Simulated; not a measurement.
# AlRh (Pm-3m): notebook

One crystal, AlRh, is run at these levels: RPBE, PBE; tasks: relaxation of cell and atoms, relaxation of the atoms.

Program: an electronic-structure code. These are calculated values, not measurements. Logs are shortened: lines on timing, memory, paths and dates and some standing lists are left out, and cuts for length are marked.

## Step 1: The crystal as given

It takes space group Pm-3m (No. 221, cubic). Conventional cell: a = 2.977 Å, b = 2.977 Å, c = 2.977 Å, α = 90.00°, β = 90.00°, γ = 90.00°. Around Rh (site symmetry m-3m) lie 8 Al at 2.58 Å. Al (site symmetry m-3m) is surrounded by 8 Rh at 2.58 Å.

The cell comes from a database or a generator and needn't be the stable form of this composition.

## Step 2: Relaxation of cell and atoms, RPBE

File input.yaml:

```yaml
crystal:
  lattice:
    - [2.97732247, 0.0, 0.0]
    - [0.0, 2.97732247, 0.0]
    - [0.0, 0.0, 2.97732247]
  atoms:
    - { symbol: Rh, position: [0.5, 0.5, 0.5] }
    - { symbol: Al, position: [0.0, 0.0, 0.0] }
hamiltonian:
  xc: rpbe
  pseudopotentials: { kind: paw }
kpoints:
  mp_grid: { grid: [9, 9, 9] }
scf:
  occupations: { method: fermi_dirac, width: 0.05 }
output:
  forces: true
  stress: true
  eigenvalues: true
relax:
  f_tol: 0.01
  max_steps: 40
  cell: { stress_tol: 0.05 }
```

Potentials or basis: built-in PAW.

The run is started by

```
$ dft run input.yaml --threads 2 --pin off --max-ram 5632MiB --backend cpu --events-out ev --progress --plain --runs-dir out
```

What it wrote:

```text
Warning: RAYON_NUM_THREADS=2 ignored (pool sized by the plan → 2); use --threads N
Engine: dft, aarch64-unknown-linux-gnu
Pseudopotentials: kind: paw
Pseudopotential: Rh, paw, valence charge 17, recommended cutoff 420 eV (normal), Rh.paw
Pseudopotential: Al, paw, valence charge 3, recommended cutoff 420 eV (normal), Al.paw
Functional definition: RPBE
  parameter kappa = 0.804
  parameter beta = 0.06672455060314922
  exchange = rpbe_x(kappa = kappa, mu = beta*pi^2/3)
  correlation = pbe_c(beta = beta)
Crystal: 2 atoms, lattice volume = 26.392 Å³
Basis set: ecut = 420 eV, 485 PW (Γ), exchange–correlation on 40×40×40 points (8 copies of the dense FFT grid, shifted against one another)
Bands: 14, of which v1, the nominal top of the filled ones, is band 10 counted from 1 (9 counted from 0)
Symmetry: 48 space group operations
Space group: Pm-3m (ITA 221), of the structure as read, at distance tolerance 3.0e-5 Å
k-points: 35 of 729
Non-local potential: Rh, projectors of the file, l = 0: 3, l = 1: 2, l = 2: 2, l = 3: 1
Non-local potential: Al, projectors of the file, l = 0: 2, l = 1: 2, l = 2: 1
PAW form: soft (Blöchl's): semilocal exchange-correlation on the pseudo side does not see the compensation charge
PAW frozen core: Rh, regenerated for the run's functional, and the local potential with it (the file was generated under x = pbe(κ = 0.804, μ = 0.2195149727645171), c = pbe(β = 0.06672455060314922))
PAW frozen core: Al, regenerated for the run's functional, and the local potential with it (the file was generated under x = pbe(κ = 0.804, μ = 0.2195149727645171), c = pbe(β = 0.06672455060314922))
PAW one-centre angular grid: Rh, 590 points (default); XC on 64 Gauss nodes
PAW one-centre angular grid: Al, 110 points (default); XC on 64 Gauss nodes
Initial density: superposition of atomic densities (neutral atoms: chi_scale 0, normalization atom), corrected by the library's trained network
Initial wavefunctions: pseudopotential atomic-orbital guess
Functional: x = rpbe, c = pbe(β = 0.06672455060314922)
SCF iter   1: F=—  HF=-6952.922177 eV  |F-HF|=—  |Δ(HF+E_count)|=         —  Δρ=3.15e-3  dr2=2.68e-3  ethr=1.77e-3  ⟨swp⟩=5.1  Hψ=2443  notcnv=0
preconditioner: auto → none  [insulator: Δε(μ)=0.255 eV  Ē_g=9.383 eV  σ=0.050 eV  W_gap=0.80  n_scr=6 (ndim 8)  ℏωp=25.0 eV  f_vac=0.000  D(μ)=0.26/eV (n_scr^D=0)  ε∞_Penn≈8.1]
SCF iter   2: F=—  HF=-6952.922475 eV  |F-HF|=—  |Δ(HF+E_count)|=   2.98e-4  Δρ=1.43e-3  dr2=3.84e-4  ethr=1.34e-5  ⟨swp⟩=2.1  Hψ=909  notcnv=0
SCF iter   3: F=—  HF=-6952.922508 eV  |F-HF|=—  |Δ(HF+E_count)|=   3.25e-5  Δρ=2.42e-4  dr2=1.04e-5  ethr=1.92e-6  ⟨swp⟩=2.4  Hψ=635  notcnv=0
SCF iter   4: F=—  HF=-6952.922362 eV  |F-HF|=—  |Δ(HF+E_count)|=   1.46e-4  Δρ=4.05e-5  dr2=1.18e-7  ethr=5.20e-8  ⟨swp⟩=2.7  Hψ=799  notcnv=0
iter 5 did not close the SCF: its close was put off for the readings that it lacked (scf_convergence_deferred on its scf_iter line)
SCF iter   5: F=-6952.922362 eV  HF=-6952.922362 eV  |F-HF|=1.79e-9  |Δ(HF+E_count)|=   2.03e-7  Δρ=4.72e-6  dr2=4.91e-9  ethr=5.89e-10  ⟨swp⟩=2.8  Hψ=786  notcnv=0
SCF iter   6: F=-6952.922362 eV  HF=-6952.922362 eV  |F-HF|=9.09e-13  |Δ(HF+E_count)|=  8.15e-10  Δρ=3.75e-7  dr2=1.47e-11  ethr=2.45e-11  ⟨swp⟩=2.1  Hψ=1538  notcnv=0
SCF 1 converged in 6 iterations: F = -6952.922362 eV  dr2 = 1.47e-11
relax step   1: F+E_penalty+E_count = -6952.92236234 eV  Δ(F+E_penalty+E_count) = +0.000e0 eV  max|allowed force component| = 7.576e-30 eV/Å  Δτ_max = 0.0000 Å  P = +8.535 GPa  Ω = 26.392 Å³  (6 SCF iters, dr2 threshold 1.00e-7 eV, accepted)
Crystal: 2 atoms, lattice volume = 27.665 Å³
Basis set: ecut = 420 eV, 515 PW (Γ), exchange–correlation on 40×40×40 points (8 copies of the dense FFT grid, shifted against one another)
Initial density: handed on by an earlier stage of this run
Initial wavefunctions: those handed on with the density
iter 1 solved again at ethr=8.07e-5 eV; its pass at ethr=3.10e-3 eV (dr2=1.61e-2 eV) is discarded
SCF iter   1: F=—  HF=-6952.953997 eV  |F-HF|=—  |Δ(HF+E_count)|=         —  Δρ=6.98e-3  dr2=1.78e-2  ethr=8.07e-5  ⟨swp⟩=1.0  Hψ=3066  notcnv=0
preconditioner: auto → none  [insulator: Δε(μ)=0.235 eV  Ē_g=9.002 eV  σ=0.050 eV  W_gap=0.79  n_scr=6 (ndim 8)  ℏωp=24.5 eV  f_vac=0.000  D(μ)=0.31/eV (n_scr^D=0)  ε∞_Penn≈8.4]
SCF iter   2: F=—  HF=-6952.950594 eV  |F-HF|=—  |Δ(HF+E_count)|=   3.40e-3  Δρ=1.99e-3  dr2=1.31e-3  ethr=8.07e-5  ⟨swp⟩=2.7  Hψ=730  notcnv=0
[... 25 lines left out ...]
iter 3 did not close the SCF: its close was put off for the readings that it lacked (scf_convergence_deferred on its scf_iter line)
SCF iter   3: F=-6952.950528 eV  HF=-6952.950528 eV  |F-HF|=3.67e-9  |Δ(HF+E_count)|=   1.03e-8  Δρ=4.50e-6  dr2=5.20e-9  ethr=2.01e-10  ⟨swp⟩=1.1  Hψ=502  notcnv=0
iter 4 did not close the SCF: its close was put off for the readings that it lacked (scf_convergence_deferred on its scf_iter line)
SCF iter   4: F=-6952.950528 eV  HF=-6952.950528 eV  |F-HF|=6.37e-12  |Δ(HF+E_count)|=   1.16e-9  Δρ=4.02e-7  dr2=1.11e-11  ethr=2.60e-11  ⟨swp⟩=2.3  Hψ=676  notcnv=0
iter 5 did not close the SCF: its close was put off for the readings that it lacked (scf_convergence_deferred on its scf_iter line)
SCF iter   5: F=-6952.950528 eV  HF=-6952.950528 eV  |F-HF|=1.82e-12  |Δ(HF+E_count)|=  1.36e-11  Δρ=4.37e-8  dr2=1.54e-13  ethr=1.00e-12  ⟨swp⟩=1.0  Hψ=490  notcnv=0
iter 6 did not close the SCF: its close was put off for the readings that it lacked (scf_convergence_deferred on its scf_iter line)
SCF iter   6: F=-6952.950528 eV  HF=-6952.950528 eV  |F-HF|=0.00e0  |Δ(HF+E_count)|=    0.00e0  Δρ=3.31e-9  dr2=1.20e-15  ethr=1.00e-12  ⟨swp⟩=1.0  Hψ=490  notcnv=0
SCF iter   7: F=-6952.950528 eV  HF=-6952.950528 eV  |F-HF|=0.00e0  |Δ(HF+E_count)|=  1.82e-12  Δρ=6.11e-10  dr2=2.73e-17  ethr=1.00e-12  ⟨swp⟩=1.0  Hψ=1120  notcnv=0
SCF 4 converged in 7 iterations: F = -6952.950528 eV  dr2 = 2.73e-17
relax step   4: F+E_penalty+E_count = -6952.95052751 eV  Δ(F+E_penalty+E_count) = -8.837e-6 eV  max|allowed force component| = 5.082e-29 eV/Å  Δτ_max = 0.0000 Å  P = +0.001 GPa  Ω = 27.520 Å³  energy of the carried Pulay correction = -7.257e-4 eV  (7 SCF iters, dr2 threshold 1.22e-8 eV, accepted)
Basis set: ecut = 420 eV, 515 PW (Γ), exchange–correlation on 48×48×48 points (8 copies of the dense FFT grid, shifted against one another)
Initial wavefunctions: pseudopotential atomic-orbital guess (no wavefunctions were taken with the density)
iter 1 solved again at ethr=1.76e-8 eV; its pass at ethr=3.10e-3 eV (dr2=3.52e-6 eV) is discarded
SCF iter   1: F=—  HF=-6952.951221 eV  |F-HF|=—  |Δ(HF+E_count)|=         —  Δρ=4.22e-4  dr2=1.45e-6  ethr=1.76e-8  ⟨swp⟩=3.0  Hψ=3793  notcnv=0
SCF iter   2: F=—  HF=-6952.951278 eV  |F-HF|=—  |Δ(HF+E_count)|=   5.71e-5  Δρ=2.09e-4  dr2=3.23e-7  ethr=7.27e-9  ⟨swp⟩=1.1  Hψ=530  notcnv=0
SCF iter   3: F=—  HF=-6952.951305 eV  |F-HF|=—  |Δ(HF+E_count)|=   2.78e-5  Δρ=1.47e-5  dr2=1.62e-8  ethr=1.62e-9  ⟨swp⟩=2.0  Hψ=831  notcnv=0
SCF iter   4: F=—  HF=-6952.951306 eV  |F-HF|=—  |Δ(HF+E_count)|=   1.06e-7  Δρ=3.13e-6  dr2=8.44e-10  ethr=8.12e-11  ⟨swp⟩=2.3  Hψ=675  notcnv=0
iter 5 did not close the SCF: its close was put off for the readings that it lacked (scf_convergence_deferred on its scf_iter line)
SCF iter   5: F=-6952.951306 eV  HF=-6952.951306 eV  |F-HF|=9.09e-13  |Δ(HF+E_count)|=   4.44e-9  Δρ=8.57e-8  dr2=6.57e-13  ethr=4.22e-12  ⟨swp⟩=2.2  Hψ=646  notcnv=0
SCF iter   6: F=-6952.951306 eV  HF=-6952.951306 eV  |F-HF|=9.09e-13  |Δ(HF+E_count)|=  2.73e-12  Δρ=1.93e-8  dr2=2.94e-14  ethr=1.00e-12  ⟨swp⟩=3.2  Hψ=1837  notcnv=0
SCF 5 converged in 6 iterations: F = -6952.951306 eV  dr2 = 2.94e-14
relax step   5: F+E_penalty+E_count = -6952.95130555 eV  Δ(F+E_penalty+E_count) = -7.780e-4 eV  max|allowed force component| = 2.939e-29 eV/Å  Δτ_max = 0.0000 Å  P = +0.008 GPa  Ω = 27.520 Å³  stress off target by 8.12e-3 GPa  SCF on the basis re-selected at this cell (its energy is not comparable with the rows above)  (6 SCF iters)
basis re-selected at this cell: Δ(F+E_penalty+E_count) = -7.780e-4 eV, ΔP = +0.007 GPa vs the last step (what re-selecting the basis moved, of the pressure what is left beyond the Pulay correction that the steps carried, after the strain that the cell walked since its last selection, with what the two solves' SCF thresholds leave and, on support functions, any second-order correction that the steps lacked; it is no measure of the basis error at this ecutwfc). The dense FFT grid was sized anew with the basis: this SCF ran on 24×24×24 points, the steps before it on 20×20×20, so part of this shift can come from that change (see relax.cell in the input reference). This SCF's stress stands 8.12e-3 GPa from its target on what of the cell is left free (relax.cell.stress_tol is 5.00e-2 GPa) and its largest allowed force component is 2.94e-29 eV/Å (relax.f_tol is 1.00e-2 eV/Å): within both
SCF converged after 6 iterations
Free energy (F): -6952.951306 eV
Harris-Foulkes:  -6952.951306 eV  (|F-HF|=9.09e-13)
Internal energy: -6952.948575 eV  (E = F + TS)
E sigma→0 (E₀):  -6952.949940 eV
Entropy (-TS):   -0.002730 eV (-1.365 meV/atom)
Fermi energy:    16.279150 eV
--- Per-component energies (eV) ---
  E_band       = -157.032529
  E_kinetic    = 601.129546
  E_local      = -2217.513117  (includes V_loc(G=0)·N_el)
  E_nonlocal   = 363.374347
  E_hartree    = 840.526539
  E_xc         = -263.836958
  E_vxc        = -309.879314  (∫ρ·V_xc dr)
  E_paw        = -4065.108859  (= ΣΔE_a)
  E_vpaw       = -275.197975  (= ΣTr[D̂ρ^β])
  E_aug_tail   = 0.000900  (compensation charges beyond the density's cutoff)
  E_ewald      = -2211.399601
  E_core_change = -0.121372  (= ΣΔE_core)
  E_smearing   = -0.002730  (= −TS)
  E_closure    = 0.000000  (closes the sum)
  Σ components = -6952.951306   (vs F -6952.951306, Δ=0.00e0)
--- Forces (eV/Å), atoms counted from 1 ---
  atom   1  Rh    -0.00000000     0.00000000    -0.00000000
  atom   2  Al    -0.00000000     0.00000000     0.00000000
  max |Σ_I F_I| component: 5.90e-29 eV/Å
--- Stress (GPa, compression-positive) ---
        0.008119       0.000000      -0.000000
        0.000000       0.008119       0.000000
       -0.000000       0.000000       0.008119
  P = ⅓ Tr σ = 0.0081 GPa (0.081 kbar)
--- Band table (eV; the first three rows and the last of 35) ---
  k-point 0: bands = ["-62.4038", "-30.2746", "-30.2746", "-30.2746", "5.8377", "11.6720", "11.6720", "14.7101", "14.7101", "14.7101", "21.3084", "21.3084", "21.3084", "25.6859"]
  k-point 1: bands = ["-62.4028", "-30.2894", "-30.2734", "-30.2734", "6.0629", "11.7385", "11.7409", "14.4998", "14.4998", "14.7321", "20.1402", "21.7078", "21.7078", "25.3352"]
  k-point 2: bands = ["-62.4003", "-30.3268", "-30.2703", "-30.2703", "6.7180", "11.7980", "11.9236", "14.0351", "14.0351", "14.7885", "18.3036", "22.7414", "22.7414", "24.5051"]
  k-point 34: bands = ["-62.3797", "-30.3703", "-30.3701", "-30.3701", "10.6396", "10.8432", "10.8432", "15.5994", "15.5994", "17.9991", "18.4057", "19.3693", "19.3693", "23.0275"]
--- Relaxed structure (4 steps of the walk, 4 accepted, 1 SCFs on fresh bases) ---
  F+E_penalty+E_count = -6952.95130555 eV   max|allowed force component| = 2.939e-29 eV/Å   (the final SCF, on the basis selected at the relaxed cell)
  cell:  # Å, volume = 27.5196 Å³
    - [3.0191209541929394, 1.1234591342258879e-34, 3.851859888774472e-34]
    - [-2.728400754548584e-34, 3.0191209541929394, -6.419766481290786e-35]
    - [3.851859888774472e-34, -6.419766481290786e-35, 3.0191209541929394]
  atoms:
    - { symbol: Rh, position: [0.49999999999999994, 0.49999999999999994, 0.49999999999999994] }
    - { symbol: Al, position: [-4.3124428381437584e-35, -8.759649514959258e-36, -2.6952767738319203e-36] }
```

Run time: 2.2 s. Hardware: 2 threads of Arm Neoverse V2, shared host; peak memory 0.29 GiB.

What came out:

```
Free energy                            : -6952.9513 eV
Relaxed volume                         : 13.76 Å³/atom
Relaxed cell                           : a = 3.019 Å, b = 3.019 Å, c = 3.019 Å, α = 90.00°, β = 90.00°, γ = 90.00°
Space group after relaxing (to 0.05 Å) : Pm-3m (No. 221)
Energy gained by relaxing              : 14.5 meV/atom
Ionic steps                            : 5
Pressure after relaxing                : 0.0 GPa
Band gap on the k mesh                 : none (metal or under the smearing width)
```

Step by step:
```csv
step,energy change (eV),largest force (eV/Å),volume (Å³)
1,0.0000,0.0000,26.39
2,-0.0276,0.0000,27.66
3,-0.0282,0.0000,27.53
4,-0.0282,0.0000,27.52
5,-0.0289,0.0000,27.52
```

Final structure:
```
CELL_PARAMETERS angstrom
3.01912 0.00000 0.00000
0.00000 3.01912 0.00000
0.00000 0.00000 3.01912
ATOMIC_POSITIONS crystal
Rh 0.50000 0.50000 0.50000
Al 0.00000 0.00000 0.00000
```

Caveat: the plane-wave basis is chosen anew once the cell has moved, so the energies of steps on either side of that aren't comparable; the PAW data sets come from PBE, with cores solved anew for the run's functional, which leaves a small shift of forces and pressure.

## Step 3: Relaxation of the atoms, PBE (strained by -1 %)

input.yaml: that of step 2 with these lines changed.

```diff
@@ -2,3 +2,3 @@
   lattice:
-    - [2.97732247, 0.0, 0.0]
+    - [2.9475492453, 0.0, 0.0]
     - [0.0, 2.97732247, 0.0]
@@ -9,3 +9,3 @@
 hamiltonian:
-  xc: rpbe
+  xc: pbe
   pseudopotentials: { kind: paw }
@@ -22,2 +22 @@
   max_steps: 40
-  cell: { stress_tol: 0.05 }
```

Potentials or basis: built-in PAW.

The run is started by

```
$ dft run input.yaml --threads 2 --pin off --max-ram 5632MiB --backend cpu --events-out ev --progress --plain --runs-dir out
```

Wall time 0.88 s (2 threads of Arm Neoverse V2, shared host); peak memory 0.3 GiB.

The run converged. Its results:

* Free energy: -6942.5289 eV
* Pressure after relaxing: 7.1 GPa
* Band gap on the k mesh: none (metal or under the smearing width)

Stress tensor (GPa, compression positive):
```
8.73 0.00 0.00
0.00 6.27 0.00
0.00 0.00 6.27
```

Final structure:
```xyz
2
Lattice="2.9475 0.0000 0.0000 0.0000 2.9773 0.0000 0.0000 0.0000 2.9773" Properties=species:S:1:pos:R:3 pbc="T T T"
Rh    1.4738    1.4887    1.4887
Al    0.0000    0.0000    0.0000
```

Levels at points of the mesh, in eV from the Fermi level:
```csv
k point,band 7,band 8,band 9,band 10,band 11,band 12,band 13,band 14
"(0.00, 0.00, 0.00)",-4.98,-1.72,-1.65,-1.65,5.05,5.05,5.37,9.61
```

Caveat: the relaxation stopped at its first step, so nothing moved; the thresholds are loose for stress.

## Step 4: Relaxation of the atoms, PBE

input.yaml: that of step 3 with these lines changed.

```diff
@@ -2,3 +2,3 @@
   lattice:
-    - [2.9475492453, 0.0, 0.0]
+    - [2.97732247, 0.0, 0.0]
     - [0.0, 2.97732247, 0.0]
```

The run is started by

```
$ dft run input.yaml --threads 2 --pin off --max-ram 5632MiB --backend cpu --events-out ev --progress --plain --runs-dir out
```

Wall time 0.57 s (2 threads of Arm Neoverse V2, shared host); peak memory 0.28 GiB.

Results (log left out):

```
Free energy             : -6942.5400 eV
Pressure after relaxing : 4.8 GPa
Band gap on the k mesh  : none (metal or under the smearing width)
```

Final structure:
```
CELL_PARAMETERS angstrom
2.97732 0.00000 0.00000
0.00000 2.97732 0.00000
0.00000 0.00000 2.97732
ATOMIC_POSITIONS crystal
Rh 0.50000 0.50000 0.50000
Al 0.00000 0.00000 0.00000
```

Levels at points of the mesh, in eV from the Fermi level:
| k point | band 8 | band 9 | band 10 | band 11 | band 12 | band 13 |
| --- | --- | --- | --- | --- | --- | --- |
| (0.00, 0.00, 0.00) | -1.65 | -1.65 | -1.65 | 5.12 | 5.12 | 5.12 |

Caveat: the relaxation stopped at its first step, so nothing moved; the thresholds are loose for stress.

## Step 5: Overview

| task | level | cell | gap on the mesh (eV) | pressure (GPa) |
| --- | --- | --- | --- | --- |
| relaxation of cell and atoms | RPBE | relaxed | none | 0.0 |
| relaxation of the atoms | PBE | atoms relaxed from: strained by -1 % | none | 7.1 |
| relaxation of the atoms | PBE | atoms relaxed | none | 4.8 |

Alike in all rows: potentials or basis built-in PAW; no spin polarisation; k mesh 9 × 9 × 9; cutoff (eV) 420; smearing fermi-dirac 0.05 eV.

Caveats: the relaxation stopped at its first step, so nothing moved (some runs); the thresholds are loose for stress (some runs); the plane-wave basis is chosen anew once the cell has moved, so the energies of steps on either side of that aren't comparable (some runs); the PAW data sets come from PBE, with cores solved anew for the run's functional, which leaves a small shift of forces and pressure (some runs).

Total energies depend on the potentials used, so only differences within one code and one set of settings carry meaning.
